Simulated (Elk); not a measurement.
Ge: equation of state with PBE

Crystal: Ge.

```
Ge
1.0
    -2.49590    2.65086    1.43695
     2.49590   -2.65086    1.43695
     2.49590    2.65086   -1.43695
Ge
2
Cartesian
  0.0000 1.3254 0.1841
  2.4959 1.3254 1.2529
```

This isn't the form of Ge at room conditions, which is diamond.

```yaml
Program: Elk 11.2.3 (patched build)
Task: equation of state
Functional: PBE
Potentials_or_basis: APW+lo converged
rgkmax: 10
k_mesh: 11 × 11 × 11
Occupations: fermi-dirac, width 0.05 eV
Spin: no spin polarisation
Muffin-tin_radii: Ge 2.37 bohr
gmaxvr: 20
lmaxapw: 10
lmaxo: 10
nrmtscf: 1.5
nxlo: 2
lorbcnd: yes
nempty: 8
epspot: 1e-06
epsengy: 1e-05
maxscl: 120
tforce: yes
```

```
Equilibrium volume                        : 19.34 Å³/atom
Bulk modulus at fixed shape and positions : 67 GPa
Pressure derivative of the bulk modulus   : 4.9
```

Energy against volume, from the lowest point:
```tsv
volume (Å³/atom)	energy (meV/atom)
17.874	27.19
18.254	14.28
18.634	5.75
19.014	1.14
19.395	0.00
19.775	1.95
20.155	6.66
```

All runs of the series together: 34 min on 2 threads of Intel(R) Xeon(R) Platinum 8488C (Sapphire Rapids), with other jobs on the host.

Caveat: the cell was scaled at fixed shape and fractional positions, which overstates the stiffness of a crystal with free parameters, most of all of layers and chains.
